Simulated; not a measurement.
A 12-atom cell of LaNbO₄ (I4_1/a) from a materials database was relaxed with 3 functionals, cell and atoms free, the symmetry of the start kept (meshes: PBE 6×6×6, r2SCAN 6×6×6, PBEsol 6×6×6). Calculated for a static, non-magnetic cell.

The r2SCAN result:
```
CELL_PARAMETERS angstrom
-2.70313 2.70313 5.81224
2.70313 -2.70313 5.81224
2.70313 2.70313 -5.81224
ATOMIC_POSITIONS crystal
La 0.00000 0.00000 0.00000
La 0.75000 0.25000 0.50000
Nb 0.50000 0.50000 0.00000
Nb 0.25000 0.75000 0.50000
O 0.65735 0.57502 0.40424
O 0.32502 0.42078 0.41768
O 0.00310 0.90735 0.58232
O 0.17078 0.25310 0.59576
O 0.57922 0.99690 0.90424
O 0.74690 0.34265 0.91768
O 0.42498 0.82922 0.08232
O 0.09265 0.67498 0.09576
```

Space group I4_1/a (No. 88), tetragonal; conventional cell a = 5.406 Å, c = 11.624 Å, 14.16 Å³ an atom. La has 8 O at 2.51 Å; Nb has 4 O at 1.87 Å; O has 1 Nb at 1.87 Å and 2 La at 2.51 Å.

(1) Order the functionals by the relaxed volume, smallest first.
A. PBE
B. r2SCAN
C. PBEsol

(2) How does the cell change with PBEsol?

(3) What lattice does PBE give?

Answers

(1) C (13.82 Å³/atom), B (14.16 Å³/atom), A (14.43 Å³/atom).

(2) a = 5.370 Å, c = 11.500 Å; the volume differs by -2.4 % from r2SCAN's. Around La lie 8 O at 2.48–2.49 Å; around Nb lie 4 O at 1.87 Å; around O lie 1 Nb at 1.87 Å and 2 La at 2.48–2.49 Å.

(3) a = 5.433 Å, c = 11.738 Å; the volume differs by +2.0 % from r2SCAN's. La is surrounded by 8 O at 2.52–2.53 Å; Nb is surrounded by 4 O at 1.88 Å; O is surrounded by 1 Nb at 1.88 Å and 2 La at 2.52–2.53 Å.

Wall-clock times with 12 atoms in the input: PBE band structure, 7.5 s; PBEsol relaxation, 21 s; PBE relaxation, 53 s; r2SCAN relaxation, 60 s. They ran on one NVIDIA H100 GPU, with 2 threads of AMD EPYC 7R13 (Zen 3). Each time covers all that its run computed. The hosts were shared, so the times are rough. The program was a development build.
